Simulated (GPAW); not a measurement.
Runs of GPAW 26.7.0 on KAlO3. Symmetry: Pm-3m, No. 221, cubic system. Conventional cell: a = 3.867 Å, b = 3.867 Å, c = 3.867 Å, α = 90.00°, β = 90.00°, γ = 90.00°. K (site symmetry m-3m) has 12 O at 2.73 Å as nearest neighbours. Al (site symmetry m-3m) has 6 O at 1.93 Å as nearest neighbours. O (site symmetry 4/mmm) is surrounded by 2 Al at 1.93 Å. The cell comes from a database or a generator and needn't be the stable form of this composition.

| level | gap on the mesh (eV) | pressure (GPa) | relaxed volume (Å³/atom) |
| --- | --- | --- | --- |
| PBEsol+D3 | none | 0.0 | 10.98 |
| PBEsol+D3(BJ) | none | -0.1 | (a) |
| PBEsol+D3(BJ)+ATM | none | 0.0 | 10.89 |
| PBEsol+D4 | none | 0.0 | (b) |
| PBEsol | none | 0.0 | 11.08 |

Alike in all rows: task relaxation of cell and atoms; potentials or basis PAW data sets generated in the run's folder for this functional, pw; no spin polarisation; cell relaxed; k mesh 7 × 7 × 7; cutoff (eV) 800; smearing fermi-dirac 0.05 eV.

Estimate the missing entries.

(a) 10.86; (b) 10.97.

Caveats: the real-space grid changes only in steps as the cell moves; pairwise dispersion overbinds metals, which lowers pressure and volume (some runs).

A gap of «none» marks a metal or a gap under the smearing width.

Time and hardware: 5 timed runs behind this (inputs of 5 atoms) took 81 to 88 s of wall time each (median 82 s), on one thread of Arm Neoverse V2. Of these: PBEsol cell relaxation, 81 s; PBEsol+D4 cell relaxation, 88 s. The times give a sense of scale, and aren't a controlled comparison. The hosts were shared with other jobs, which can slow a run.
